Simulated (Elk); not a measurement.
A series in space group Fm-3m

All 4 crystals share space group Fm-3m (No. 225) and the same kinds of sites, 2 atoms in the primitive cell. They are database entries and needn't be the stable phases. The set is a selection: crystals with gaps under 0.25 eV or an unconverged potential were left out. Cells are as listed.

Quantity: Kohn-Sham gaps on a k mesh. Level: TB-mBJ, all-electron APW+lo in Elk 11.2.3 with local patches, scalar-relativistic. Semilocal means LDA or PBEsol, as marked.

```tsv
crystal	cell (conventional)	k mesh	smearing (eV)	semilocal
MgS	a = 5.203 Å	16×16×16	0.03	PBEsol
MgSe	a = 5.451 Å	16×16×16	0.03	PBEsol
NaH	a = 4.880 Å	12×12×12	0.03	PBEsol
NaCl	a = 5.620 Å	16×16×16	0.03	LDA
```

**Question.** Rank them by semilocal gap, lowest first.
A. NaH
B. MgSe
C. MgS
D. NaCl

**Answer.** B (1.78 eV), C (2.71 eV), A (3.52 eV), D (4.74 eV).

All values:

```csv
crystal,semilocal gap (eV),TB-mBJ gap (eV),c
MgS,2.71,4.00,1.23
MgSe,1.78,2.89,1.22
NaH,3.52,6.54,1.35
NaCl,4.74,8.35,1.41
```

Limits of these numbers: TB-mBJ has no energy functional, levels alone carry meaning; no spin-orbit coupling on heavy atoms (MgSe); an audit marked the listed cell as up to 0.3 per cent off later refinements (MgSe); the listed cell is idealised, measured hot or off later refinements (NaCl).

Cost: 8 timed runs behind this (inputs of 2 atoms) took 6.4 to 19 s of wall time each (median 12 s), on one thread of Arm Neoverse V1 or Arm Neoverse V2. Launch command: `OMP_NUM_THREADS=1 elk`. The hosts were shared with other jobs.
